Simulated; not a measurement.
## CdO with Pb replacing Cd, one structure, two calculations

Cell: a supercell of CdO (rock salt type, Fm-3m) built from an entry of the Crystallography Open Database (COD), with the ions relaxed around the defect (PBE).

Space group Fm-3m (No. 225); a = 14.0970 Å.

| site | Wyckoff | site symmetry | x | y | z |
| --- | --- | --- | --- | --- | --- |
| Pb | 4a | m-3m | 0.0000 | 0.0000 | 0.0000 |
| Cd2 | 48h | m.m2 | 0.1682 | 0.1682 | 0.0000 |
| Cd5 | 32f | .3m | 0.3333 | 0.1667 | 0.1667 |
| Cd15 | 24e | 4m.m | 0.5000 | 0.5000 | 0.3344 |
| O28 | 32f | .3m | 0.1664 | 0.1664 | 0.1664 |
| O30 | 24e | 4m.m | 0.5000 | 0.5000 | 0.1706 |
| O32 | 48i | m.m2 | 0.5000 | 0.3333 | 0.3333 |
| O41 | 4b | m-3m | 0.5000 | 0.5000 | 0.5000 |

One atom of each set is listed; the run and its k-mesh use a cell of 54 atoms with edges of 9.97, 9.97, 9.97 Å.

First run. The numbers come from a DFT calculation (PBE, plane waves and PAW, scalar-relativistic, 420 eV cutoff, Γ-centred 3×3×3 k-points, Fermi–Dirac smearing 0.01 eV).

```csv
site,V_zz (10²¹ V/m²),η
Pb,0.00,–
Cd2,0.79,0.23
Cd5,0.049,0.00
Cd15,-0.82,0.00
O28,-0.024,0.00
O30,0.22,0.00
O32,-0.48,0.85
```

Second run. The same atoms and settings, except that the functional is r2SCAN and the cutoff is 500 eV.

Q: What does the second run give?

A: 

```csv
site,V_zz,η,change of V_zz
Pb,0.00,–,0.00
Cd2,0.88,0.00,+0.09
Cd5,0.054,0.00,+0.01
Cd15,-1.13,0.00,-0.31
O28,-0.035,0.00,-0.01
O30,-0.061,0.00,-0.28
O32,-0.51,0.68,-0.03
```

The largest change of V_zz is on Cd15, from -0.82 to -1.13. In per cent, |V_zz| changes by +11 to +38 on Cd (all sites that start above 0.5). Where |V_zz| stays above 0.1, η moves most on Cd2, from 0.23 to 0.00. V_zz changes sign on O30 (same axis). Other sites without a gradient aren't listed.

The defect repeats with the cell of 54 atoms, so it feels its images: sites between two images don't show the values beside a lone defect, and zeros or small values of η there can come from the images' arrangement. The relaxation keeps the site symmetry m-3m of the start, so the impurity can't leave its site; a start off the site could end lower. Without spin–orbit coupling the gradients at and beside Pb can be off by some per cent, at some sites by more.
For the first run: With a gap of 0.4 eV on this mesh, small gradients can still move by 0.1 × 10²¹ V/m² or more as the k-mesh gets denser. The cell keeps the host's lattice, where the PBE pressure is 8 GPa.
For the second run: With a gap of 0.6 eV on this mesh, small gradients can still move by 0.1 × 10²¹ V/m² or more as the k-mesh gets denser.

Time and hardware: of two timed runs behind this (inputs of 54 atoms), the shorter needed 94 s of wall time and the longer 2.5 min, on 4 threads of Intel Xeon Platinum 8175M (Skylake/Cascade Lake). Launch command: `dft run input.yaml --threads 4 --pin off --max-ram 8192MiB --backend cpu --events-out ev --progress --plain --runs-dir out`. The machines were shared, so the times are rough. The program was a development build.
